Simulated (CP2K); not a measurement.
# Ni (Fm-3m) in CP2K: further runs

Runs on Ni. Level: PBE. Tasks: single point.

Program: CP2K 2026.2. These are calculated values, not measurements. Logs are shortened: lines on timing, memory, paths and dates and some standing lists are left out, and cuts for length are marked.

## Step 1: The crystal as given

The structure is cubic, space group Fm-3m (No. 225). The conventional cell has a = 3.475 Å, b = 3.475 Å, c = 3.475 Å, α = 90.00°, β = 90.00°, γ = 90.00°. Ni (site symmetry m-3m) is surrounded by 12 Ni at 2.46 Å.

## Step 2: Single point, PBE

Input file ni_scf.inp:

```
&GLOBAL
  PROJECT ni_scf
  RUN_TYPE ENERGY_FORCE
  PRINT_LEVEL LOW
&END GLOBAL
&FORCE_EVAL
  METHOD QS
  STRESS_TENSOR ANALYTICAL
  &DFT
    BASIS_SET_FILE_NAME BASIS_MOLOPT
    POTENTIAL_FILE_NAME GTH_POTENTIALS
    &MGRID
      CUTOFF 600
      REL_CUTOFF 60
      NGRIDS 5
    &END MGRID
    &QS
      METHOD GPW
      EPS_DEFAULT 1.0E-9
    &END QS
    &KPOINTS
      SCHEME MONKHORST-PACK 10 10 10
      GAMMA_CENTERED T
      SYMMETRY T
      SYMMETRY_BACKEND SPGLIB
    &END KPOINTS
    &SCF
      SCF_GUESS ATOMIC
      EPS_SCF 1.0E-6
      MAX_SCF 100
      ADDED_MOS 16
      CHOLESKY OFF
      EPS_EIGVAL 1.0E-7
      &DIAGONALIZATION ON
        ALGORITHM STANDARD
      &END DIAGONALIZATION
      &MIXING ON
        METHOD BROYDEN_MIXING
        ALPHA 0.4
        BETA 1.5
        NBUFFER 8
      &END MIXING
      &SMEAR ON
        METHOD FERMI_DIRAC
        ELECTRONIC_TEMPERATURE [K] 580.226
      &END SMEAR
    &END SCF
    &XC
      &XC_FUNCTIONAL PBE
      &END XC_FUNCTIONAL
    &END XC
    &PRINT
      &KPOINTS ON
      &END KPOINTS
      &MULLIKEN ON
      &END MULLIKEN
      &MO ON
        ENERGIES T
        OCCUPATION_NUMBERS T
        &EACH
          QS_SCF 0
        &END EACH
        ADD_LAST NUMERIC
      &END MO
    &END PRINT
  &END DFT
  &SUBSYS
    &CELL
      A 4.9145984149 0.0000000000 0.0000000000
      B 1.2286496037 2.1280835384 0.0000000000
      C 1.2286496037 0.7093611795 2.0063764012
      PERIODIC XYZ
    &END CELL
    &COORD
      SCALED
      Ni  0.0000000000 0.0000000000 0.0000000000
      Ni  0.5000000000 0.0000000000 0.0000000000
    &END COORD
    &KIND Ni
      BASIS_SET DZVP-MOLOPT-SR-GTH-q18
      POTENTIAL GTH-PBE-q18
    &END KIND
    &PRINT
      &ATOMIC_COORDINATES ON
      &END ATOMIC_COORDINATES
      &CELL ON
      &END CELL
    &END PRINT
  &END SUBSYS
  &PRINT
    &FORCES ON
    &END FORCES
    &STRESS_TENSOR ON
    &END STRESS_TENSOR
  &END PRINT
&END FORCE_EVAL
```

Potentials or basis: GTH_POTENTIALS Ni GTH-PBE-q18; DZVP-MOLOPT-SR-GTH basis.

Command:

```sh
OMP_NUM_THREADS=1 cp2k.psmp -i ni_scf.inp -o ni_scf.out
```

ni_scf.out:

```text

 CP2K| version string:                                       CP2K version 2026.2
 CP2K| Input file name                                                ni_scf.inp

 GLOBAL| Force Environment number                                              1
 GLOBAL| Basis set file name                                        BASIS_MOLOPT
 GLOBAL| Potential file name                                      GTH_POTENTIALS
 GLOBAL| MM Potential file name                                     MM_POTENTIAL
 GLOBAL| Coordinate file name                                      __STD_INPUT__
 GLOBAL| Method name                                                        CP2K
 GLOBAL| Project name                                                     ni_scf
 GLOBAL| Run type                                                   ENERGY_FORCE
 GLOBAL| FFT library                                                       FFTW3
[... 6 lines left out ...]
 GLOBAL| Total number of message passing processes                             1
 GLOBAL| Number of threads for this process                                    1
 GLOBAL| CPU model name                                                  UNKNOWN

 CELL| Volume [angstrom^3]:                                            20.984041
 CELL| Vector a [angstrom]:       4.915     0.000     0.000   |a| =     4.914598
 CELL| Vector b [angstrom]:       1.229     2.128     0.000   |b| =     2.457299
 CELL| Vector c [angstrom]:       1.229     0.709     2.006   |c| =     2.457299
 CELL| Angle (b,c), alpha [degree]:                                    60.000000
 CELL| Angle (a,c), beta  [degree]:                                    60.000000
 CELL| Angle (a,b), gamma [degree]:                                    60.000000
 CELL| Numerically orthorhombic:                                              NO
 CELL| Periodicity                                                           XYZ

 CELL_REF| Volume [angstrom^3]:                                        20.984041
 CELL_REF| Vector a [angstrom     4.915     0.000     0.000   |a| =     4.914598
 CELL_REF| Vector b [angstrom     1.229     2.128     0.000   |b| =     2.457299
 CELL_REF| Vector c [angstrom     1.229     0.709     2.006   |c| =     2.457299
 CELL_REF| Angle (b,c), alpha [degree]:                                60.000000
 CELL_REF| Angle (a,c), beta  [degree]:                                60.000000
 CELL_REF| Angle (a,b), gamma [degree]:                                60.000000
 CELL_REF| Numerically orthorhombic:                                          NO
 CELL_REF| Periodicity                                                       XYZ
[... 9 lines left out ...]
 TOTAL NUMBERS AND MAXIMUM NUMBERS

  Total number of            - Atomic kinds:                                   1
                             - Atoms:                                          2
                             - Shell sets:                                     2
                             - Shells:                                        16
                             - Primitive Cartesian functions:                 12
                             - Cartesian basis functions:                     62
                             - Spherical basis functions:                     52

  Maximum angular momentum of- Orbital basis functions:                        3
                             - Local part of the GTH pseudopotential:          2
                             - Non-local part of the GTH pseudopotential:      3

 MODULE QUICKSTEP: ATOMIC COORDINATES IN ANGSTROM

   Atom Kind Element         X             Y             Z       Z(eff)     Mass
      1    1 Ni   28      0.000000      0.000000      0.000000  18.0000  58.6934
      2    1 Ni   28      2.457299      0.000000      0.000000  18.0000  58.6934

 SCF PARAMETERS         Density guess:                                    ATOMIC
                        --------------------------------------------------------
                        max_scf:                                             100
[... 7 lines left out ...]
                        --------------------------------------------------------
                        level_shift [a.u.]:                             0.000000
                        added MOs                                        16    0
                        --------------------------------------------------------
                        Mixing method:                            BROYDEN_MIXING
                                                charge density mixing in g-space
                        --------------------------------------------------------
                        Smear method:                                FERMI_DIRAC
                        Electronic temperature [K]:                        580.2
                        Electronic temperature [a.u.]:                  1.84E-03
                        Accuracy threshold:                             1.00E-10
                        --------------------------------------------------------
                        No outer SCF

 *******************************************************************************
                                    Kpoints
 *******************************************************************************
 BRILLOUIN| K-point scheme                                        Monkhorst-Pack
 BRILLOUIN| K-Point grid                                            10   10   10
 BRILLOUIN| Gamma-centered k-point mesh                                     ON
 BRILLOUIN| K-point symmetry accuracy                               0.100000E-05
 BRILLOUIN| K-Point point group symmetrization                                ON
 BRILLOUIN| Symmetry backend                                             SPGLIB
 BRILLOUIN| Symmetry reduction method                                    SPGLIB
 BRILLOUIN| Wavefunction type                                            COMPLEX
 BRILLOUIN| List of Kpoints [2 Pi/Bohr]                                      116
 BRILLOUIN| Number           Weight            X              Y              Z
 BRILLOUIN|     1           0.00600       -0.40000       -0.40000       -0.40000
 BRILLOUIN|     2           0.01200       -0.40000       -0.40000       -0.30000
 BRILLOUIN|     3           0.00600       -0.40000       -0.40000       -0.20000
 BRILLOUIN|     4           0.01200       -0.40000       -0.40000        0.10000
 BRILLOUIN|     5           0.01200       -0.40000       -0.40000        0.20000
 BRILLOUIN|     6           0.00600       -0.40000       -0.40000        0.30000
[... 32 lines left out ...]
 BRILLOUIN|    39           0.01200       -0.40000        0.20000        0.40000
 BRILLOUIN|    40           0.00600       -0.40000        0.30000        0.30000
 [... further k-points ...]
 *******************************************************************************

 Extrapolation method: initial_guess

 Number of electrons:                                                         36
 Number of occupied orbitals:                                                 18
 Number of molecular orbitals:                                                34

 Number of orbital functions:                                                 52
 Number of independent orbital functions:                                     52

 SCF WAVEFUNCTION OPTIMIZATION

  Step     Update method      Time    Convergence         Total energy    Change
  ------------------------------------------------------------------------------
     1 NoMix/Diag. 0.40E+00    7.1     1.59185287      -339.3928884919 -3.39E+02
     2 Broy./Diag. 0.40E+00    5.8     0.12742822      -335.1854325320  4.21E+00
     3 Broy./Diag. 0.40E+00    5.8     0.01287751      -339.1380995382 -3.95E+00
     4 Broy./Diag. 0.40E+00    5.8     0.00739962      -338.5898802496  5.48E-01
     5 Broy./Diag. 0.40E+00    5.8     0.00665103      -338.6050153426 -1.51E-02
     6 Broy./Diag. 0.40E+00    5.8     0.00360196      -338.6067058417 -1.69E-03
     7 Broy./Diag. 0.40E+00    5.8     0.00032342      -338.6107382233 -4.03E-03
     8 Broy./Diag. 0.40E+00    5.8     0.00008991      -338.6113094958 -5.71E-04
     9 Broy./Diag. 0.40E+00    5.8     0.00001922      -338.6122139636 -9.04E-04
    10 Broy./Diag. 0.40E+00    5.9     0.00001863      -338.6124609902 -2.47E-04
    11 Broy./Diag. 0.40E+00    5.8     0.00000188      -338.6124857236 -2.47E-05
    12 Broy./Diag. 0.40E+00    5.8     0.00000393      -338.6124760391  9.68E-06
    13 Broy./Diag. 0.40E+00    5.8     0.00000013      -338.6124664313  9.61E-06

  *** SCF run converged in    13 steps ***

  Electronic density on regular grids:        -35.9999994606        0.0000005394
  Core density on regular grids:               35.9999999930       -0.0000000070
  Total charge density on r-space grids:        0.0000005323
  Total charge density g-space grids:           0.0000005323

  Overlap energy of the core charge distribution:               0.00000000000000
  Self energy of the core charge distribution:               -522.27835734135169
  Core Hamiltonian energy:                                    146.21832504394413
  Hartree energy:                                              71.34934537174652
  Exchange-correlation energy:                                -33.89987042122794
  Electronic entropic energy:                                  -0.00190908412673
  Fermi energy:                                                 0.49150645407956

  Total energy:                                              -338.61246643129397
  Total energy (extrapolated to T->0):                       -338.61151188923060

 MO| EIGENVALUES AND OCCUPATION NUMBERS FOR K POINT 1
 MO|
 MO|  Index      Eigenvalue [a.u.]        Eigenvalue [eV]             Occupation
 MO|      1              -3.389715             -92.238841               2.000000
 MO|      2              -3.389300             -92.227553               2.000000
 MO|      3              -1.798863             -48.949546               2.000000
 MO|      4              -1.798500             -48.939685               2.000000
 MO|      5              -1.796456             -48.884050               2.000000
 MO|      6              -1.793913             -48.814846               2.000000
[... 26 lines left out ...]
 MO|     33               2.349830              63.942123               0.000000
 MO|     34               2.428686              66.087897               0.000000
 MO| Sum:                                                              35.519869
 MO| E(Fermi):            0.491506 a.u.         13.374571 eV
[... 489 lines left out ...]
 MO|      6              -1.796199             -48.877074               2.000000
[... 26 lines left out ...]
 MO|     33               2.151168              58.536251               0.000000
 MO|     34               2.292909              62.393223               0.000000
 MO| Sum:                                                              35.703830
 MO| E(Fermi):            0.491506 a.u.         13.374571 eV

 [... the levels of further k-points ...]

 !-----------------------------------------------------------------------------!
                     Mulliken Population Analysis

 #  Atom  Element  Kind  Atomic population                           Net charge
       1     Ni       1         17.999955                              0.000045
       2     Ni       1         18.000045                             -0.000045
 # Total charge                             36.000000                  0.000000

 !-----------------------------------------------------------------------------!

 ENERGY| Total FORCE_EVAL ( QS ) energy [hartree]           -338.612466801154085

 FORCES| Atomic forces [hartree/bohr]
 FORCES|   Atom     x               y               z               |f|
 FORCES|      1 -7.85596575E-15  5.02730115E-16  4.29087062E-15   8.96551761E-15
 FORCES|      2 -6.78398408E-14  2.27137144E-14 -8.54847547E-15   7.20502134E-14
 FORCES| Sum    -7.56958066E-14  2.32164445E-14 -4.25760486E-15
 FORCES| Total atomic force                                       7.92905141E-14

 STRESS| Analytical stress tensor [bar]
 STRESS|                        x                   y                   z
 STRESS|      x        9.82254723594E+04  -9.50910706030E+02  -6.73109463555E+02
 STRESS|      y       -9.50910706030E+02   9.70595375138E+04   3.65634322689E+02
 STRESS|      z       -6.73109463555E+02   3.65634322689E+02   9.68013436304E+04
 STRESS| 1/3 Trace                                             9.73621178345E+04
 STRESS| Determinant                                           9.22732631456E+14

 STRESS| Eigenvectors and eigenvalues of the analytical stress tensor [bar]
 STRESS|                        1                   2                   3
 STRESS| Eigenvalues   9.65215946747E+04   9.65426865537E+04   9.90220722753E+04
 STRESS|      x           0.564406294072     -0.004984904807      0.825482093044
 STRESS|      y           0.668679490898     -0.583613529280     -0.460720074333
 STRESS|      z           0.484059163392      0.812016255481     -0.326061845623
```

It took 90 s on 1 thread of Arm Neoverse V1, shared host; peak memory 0.31 GiB.

What came out:

```yaml
Free_energy: -9214.1138 eV
Pressure: 9.7 GPa
Band_gap_on_the_k_mesh: none (metal or under the smearing width)
```

Levels at points of the mesh, in eV from the Fermi level:
| k point | band 16 | band 17 | band 18 | band 19 | band 20 | band 21 |
| --- | --- | --- | --- | --- | --- | --- |
| (0.00, 0.00, 0.00) | -0.81 | -0.81 | -0.35 | -0.01 | -0.01 | 6.28 |
| (0.00, 0.00, 0.50) | -0.02 | -0.01 | 0.18 | 0.18 | 2.50 | 6.28 |
| (0.50, 0.00, 0.00) | -1.77 | -0.70 | -0.70 | -0.70 | -0.70 | 15.36 |
| (0.50, 0.00, 0.50) | -1.09 | 0.04 | 0.04 | 2.64 | 2.64 | 8.98 |

Caveat: the basis of atomic orbitals isn't converged, which shifts pressures, moduli and gaps; the run breaks the cell's symmetry a little; the run has no spin polarisation. Spin polarisation is off, so any magnetic state and its effect on volume and gap are missing.

## Step 3: Single point, PBE, collinear spin, ferrimagnetic start

Edit ni_scf.inp of step 2 so:

```diff
@@ -11,2 +11,4 @@
     POTENTIAL_FILE_NAME GTH_POTENTIALS
+    UKS T
+    MULTIPLICITY 1
     &MGRID
@@ -29,4 +31,4 @@
       EPS_SCF 1.0E-6
-      MAX_SCF 100
-      ADDED_MOS 16
+      MAX_SCF 150
+      ADDED_MOS 16 16
       CHOLESKY OFF
@@ -37,6 +39,6 @@
       &MIXING ON
-        METHOD BROYDEN_MIXING
+        METHOD PULAY_MIXING
         ALPHA 0.4
         BETA 1.5
-        NBUFFER 8
+        NBUFFER 6
       &END MIXING
@@ -75,8 +77,16 @@
       SCALED
-      Ni  0.0000000000 0.0000000000 0.0000000000
-      Ni  0.5000000000 0.0000000000 0.0000000000
+      Ni1 0.0000000000 0.0000000000 0.0000000000
+      Ni2 0.5000000000 0.0000000000 0.0000000000
     &END COORD
-    &KIND Ni
+    &KIND Ni1
+      ELEMENT Ni
       BASIS_SET DZVP-MOLOPT-SR-GTH-q18
       POTENTIAL GTH-PBE-q18
+      MAGNETIZATION 1.0
+    &END KIND
+    &KIND Ni2
+      ELEMENT Ni
+      BASIS_SET DZVP-MOLOPT-SR-GTH-q18
+      POTENTIAL GTH-PBE-q18
+      MAGNETIZATION -0.5
     &END KIND
```

Potentials or basis: GTH_POTENTIALS Ni GTH-PBE-q18; DZVP-MOLOPT-SR-GTH basis.

Command:

```sh
OMP_NUM_THREADS=1 cp2k.psmp -i ni_scf.inp -o ni_scf.out
```

Wall time 10 min (1 thread of Arm Neoverse V1, shared host); peak memory 0.39 GiB.

The run converged, but a check on its numbers failed (symmetry, net force, bounds or a known fault of this set-up), so they aren't taken as properties of the crystal.

Caveat: the result breaks the symmetry of the cell; the basis of atomic orbitals isn't converged, which shifts pressures, moduli and gaps.

(Part 1 of 2 ends here.)
